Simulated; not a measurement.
A crystal relaxed with r2SCAN has space group Cmcm (No. 63) and a = 7.806 Å, b = 7.871 Å, c = 7.884 Å.

```tsv
atom	site	x	y	z
Nb	8d	0.2500	0.7500	0.0000
Xx	4c	0.5000	0.4940	0.7500
Xx	4c	0.5000	0.9959	0.7500
O	8e	0.7092	0.0000	0.0000
O	8f	0.5000	0.7113	0.9655
O	8g	0.7151	0.2565	0.7500
```

The r2SCAN gap is direct at Y: 1.41 eV. With HSE06 the gap is 2.42 eV and direct, at Y. Meshes: r2SCAN 6×6×4, HSE06 4×4×2. r2SCAN's ε∞ is 7.2, 7.3 and 7.2 along x, y and z.

Question: Which element is Xx?
A. Li
B. Au
C. Ag
D. Cu

Answer: C. Xx is Ag: a 20-atom cell of AgNbO3 (Cmcm) from a materials database. Around Nb lie 6 O at 1.99 Å; around Ag lie 4 O at 2.41–2.51 Å; around Ag lie 6 O at 2.56–2.65 Å; around O lie 2 Nb at 1.99 Å and 2 Ag at 2.56 Å; around O lie 2 Nb at 1.99 Å and 1 Ag at 2.41 Å; around O lie 2 Nb at 1.99 Å and 2 Ag at 2.51–2.65 Å.

The values are computed, spin-unpolarised, and not measurements.

Spin-orbit coupling is left out.

The meshes of the hybrids are coarse, so their gaps aren't converged to the digits shown.

For a response run the program warns that the ground state's bands aren't all converged, so ε∞ carries an extra error.

Cost: 7 timed runs behind this (inputs of 20 atoms) took 11 s to 3.4 min of wall time each (median 20 s), on one NVIDIA H100 GPU, with 2 threads of AMD EPYC 7R13 (Zen 3). Of these: r2SCAN single point, 11 s; r2SCAN relaxation, 18 s; HSE06 single point, 2.3 min. This isn't a like-for-like benchmark. The hosts were shared, so the times are rough. The program was a development build.
